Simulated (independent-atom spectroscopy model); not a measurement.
X-ray fluorescence of TiCdO₃

Material: TiCdO₃, density 5.837 g/cm³ (from a cell in the Crystallography Open Database). Simulated primary fluorescence of a thick homogeneous sample (Sherman equation, xraylib cascade cross sections); no secondary enhancement or detector response. Only a fixed set of main lines is modelled (Kα, Kβ; from Sc Lℓ, Lη, Lα, Lβ1-4,6,15, Lγ1-3; from Gd Mα and Mβ, which are rough), and Siegbahn partners within 80 eV are merged at their weighted mean. Lines under 1 keV or 0.3 % are left out.

Conditions: 8.048 keV photons, incidence 60°, take-off 40° from the surface.

```csv
energy (keV),assignment,relative intensity,depth (μm)
2.767,Cd Lℓ,1.6,1.7
2.957,Cd Lη,0.63,2.0
3.133,"Cd Lα1,2",54.3,2.2
3.317,Cd Lβ1,26.7,2.5
3.389,"Cd Lβ3,4",8.1,2.6
3.430,Cd Lβ6,0.47,2.6
3.528,"Cd Lβ2,15",6.8,2.8
3.718,Cd Lγ1,1.7,1.5
3.951,"Cd Lγ2,3",0.77,1.3
4.509,"Ti Kα1,2",100.0,1.6
4.932,"Ti Kβ1,3",15.6,1.9
```

The depth is the 1/e sampling depth of each line in this geometry.

Q: How do the shares of the listed intensity compare with the atomic fractions?

A: Ti: 53.4 % of the intensity, 20.0 % of the atoms; Cd: 46.6 % of the intensity, 20.0 % of the atoms. Excitation, fluorescence yield and absorption in the matrix differ from line to line. No peak is listed for O (not excited, outside the range or under the cut).
